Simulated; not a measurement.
# SrPb: one crystal by all-electron and frozen-core methods

Does the method matter for SrPb? The same cell, functional and mesh are run with all-electron LAPW, PAW on the default files and all-electron PAW on datasets made for the crystal.

Computed with an electronic-structure code (DFT PBE, scalar-relativistic, unless a step's input says otherwise).

1 further run of the same task is left out (set aside as unsound or not needed).

### Step 1. The starting structure

Symmetry: Cmcm, No. 63, orthorhombic system. The conventional cell has a = 5.018 Å, b = 12.230 Å, c = 4.648 Å, α = 90.00°, β = 90.00°, γ = 90.00°. Sr (site symmetry m2m) has 7 Pb at 3.48 to 3.59 Å and 2 Sr at 3.98 Å as nearest neighbours. Pb (site symmetry m2m) has 2 Pb at 3.01 Å as nearest neighbours.

As a file:

```cif
data_structure
_symmetry_space_group_name_H-M 'P 1'
_symmetry_Int_Tables_number 1
_cell_length_a 6.6097
_cell_length_b 6.6097
_cell_length_c 4.6480
_cell_angle_alpha 90.000
_cell_angle_beta 90.000
_cell_angle_gamma 135.383
_cell_volume 142.62
loop_
_atom_site_label
_atom_site_type_symbol
_atom_site_fract_x
_atom_site_fract_y
_atom_site_fract_z
_atom_site_occupancy
Sr1 Sr 0.86800 0.13200 0.75000 1
Sr2 Sr 0.13200 0.86800 0.25000 1
Pb1 Pb 0.57800 0.42200 0.75000 1
Pb2 Pb 0.42200 0.57800 0.25000 1
```

The structure is an experimental refinement, used without relaxation.

Atoms are numbered in the order of the input: Sr1, Sr2, Pb3, Pb4.

### Step 2. All-electron LAPW

The input, input.yaml:

```yaml
crystal:
  lattice:
    - [2.509, -6.115, 0.0]
    - [2.509, 6.115, 0.0]
    - [0.0, 0.0, 4.648]
  atoms:
    - { symbol: Sr, position: [0.868, 0.132, 0.75] }
    - { symbol: Sr, position: [0.132, 0.868, 0.25] }
    - { symbol: Pb, position: [0.578, 0.422, 0.75] }
    - { symbol: Pb, position: [0.422, 0.578, 0.25] }
kpoints:
  mp_grid: { grid: [9, 9, 9] }
  band_path:
    path:
      - [0.0, 0.0, 0.0]
      - [-0.5, 0.5, 0.0]
      - [-0.2920870425, 0.7079129575, 0.0]
      - [0.2920870425, 0.2920870425, 0.0]
      - [0.0, 0.0, 0.0]
      - [0.0, 0.0, 0.5]
      - [0.2920870425, 0.2920870425, 0.5]
      - [-0.2920870425, 0.7079129575, 0.5]
      - [-0.5, 0.5, 0.5]
    npoints: 14
scf:
  occupations: { method: fermi_dirac, width: 0.03 }
hamiltonian:
  xc: pbe
  pseudopotentials: { kind: all_electron, lapw: { basis_error: 0.001 } }
output:
  forces: true
  stress: true
  eigenvalues: true
  populations: true
  dos: { projected: true, de: 0.2, e_range: [-14, 8] }
```

Launch:

```bash
$ dft run input.yaml --threads 1 --pin off --max-ram 4096MiB --backend cpu --events-out ev --progress --plain --runs-dir out
```

### Step 3. PAW on the default files

input.yaml, as its differences from that of step 2:

```diff
@@ -28,3 +28,3 @@
   xc: pbe
-  pseudopotentials: { kind: all_electron, lapw: { basis_error: 0.001 } }
+  pseudopotentials: { kind: paw }
 output:
@@ -33,3 +33,9 @@
   eigenvalues: true
+  efg: { contact_densities: true }
   populations: true
+  bader: true
   dos: { projected: true, de: 0.2, e_range: [-14, 8] }
+  write_density: true
+  write_potential: true
+  elf: true
+  volumetric_format: npy
```

### Step 4. All-electron PAW on datasets made for the crystal

input.yaml, as its differences from that of step 3:

```diff
@@ -23,3 +23,3 @@
       - [-0.5, 0.5, 0.5]
-    npoints: 14
+    npoints: 8
 scf:
@@ -28,3 +28,3 @@
   xc: pbe
-  pseudopotentials: { kind: paw }
+  pseudopotentials: { kind: all_electron, datasets: crystal }
 output:
@@ -34,8 +34 @@
   efg: { contact_densities: true }
-  populations: true
-  bader: true
-  dos: { projected: true, de: 0.2, e_range: [-14, 8] }
-  write_density: true
-  write_potential: true
-  elf: true
-  volumetric_format: npy
```

(Steps that only read results are left out.)

Before running it: what results should come out? Wanted: pressure; gap; largest force; Bader charges; highest ELF.

As calculated:

| quantity | value |
| --- | --- |
| pressure | LAPW 2.11, PAW 2.11, crystal datasets 2.11 GPa |
| gap (LAPW) | none |
| largest force | LAPW 0.814, PAW 0.814, crystal datasets 0.815 eV/Å |
| Bader charges (PAW) | Sr1 +1.24, Pb3 -1.24 e |
| highest ELF (PAW) | 0.60, 1.75 Å from Pb |

At this geometry the cell is under compression of 2.1 GPa, so it would expand if let go. Bands cross the Fermi level: the crystal is a metal at this level. Pb 6p carries the largest share, 78 %, of the projected states within 0.3 eV of the Fermi level. The projection holds only the free atom's occupied shells (Sr 5s, Pb 6s, Pb 6p in this range). The rest lies in shells not listed and outside the spheres or projectors. The field gradient at Pb3, the largest by crystal datasets, is -40.50 by PAW and -40.32 by crystal datasets (10²¹ V/m²), within 5 %. Spin–orbit coupling is left out, which moves gradients at and beside heavy atoms by some per cent and at worst by a factor of two. In pressure, PAW differs from LAPW by less than 0.01 GPa. The forces differ by at most 1 meV/Å in a component, on a largest force of 0.814 eV/Å. LAPW took about 3 times as long as PAW (2.9 min against 58 s, on a shared host and with the outputs that each input asks for). Spin-orbit coupling is left out, though the cell holds Pb; in elements this heavy it can shift bands and gaps by tenths of an eV.

Hardware for the timed runs behind this: one thread of Intel Xeon 6975P-C (Granite Rapids). The machines were shared, and the program was a development build.
